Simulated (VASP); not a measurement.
The system is GaAs.

```xyz
4
Lattice="3.9903 0.0000 0.0000 -1.9952 3.4557 0.0000 0.0000 0.0000 6.5784" Properties=species:S:1:pos:R:3 pbc="T T T"
Ga    0.0000    2.3038    0.0001
Ga    1.9952    1.1519    3.2893
As    0.0000    2.3038    2.4602
As    1.9952    1.1519    5.7494
```

Measurements of this composition are mostly on another form, of space group No. 216.

Base run:

```yaml
Program: VASP 6.6.1
Functional: PBEsol
Potentials_or_basis: VASP PAW PBE potentials, release 64 (Ga_d, As)
Cutoff: 520 eV
k_mesh: 6 × 6 × 3
Occupations: gaussian, width 0.03 eV
Spin: no spin polarisation
```

Its results: band gap on the k mesh 0.43 eV, direct; pressure 0.0 GPa.

Problem. The run is repeated on the same cell with these changes: functional from PBEsol to HSE06. What comes out?

Solution. Band gap on the k mesh 1.39 eV, direct; pressure 0.7 GPa.

HSE06 gives the wider gap, since exact exchange removes part of the self-interaction.

Caveats: the PAW data sets were made with another functional, which shifts forces and pressure a little.

Wall time of the runs with 4 atoms in the input: PBEsol band structure, 16 s; HSE06 band structure, 34 min. They ran on 4 MPI ranks of Intel Xeon Platinum 8259CL (Skylake/Cascade Lake). Launch command: `mpirun -np 4 vasp_std > vasp.out`. This isn't a like-for-like benchmark. The hosts were shared with other jobs, which can slow a run.
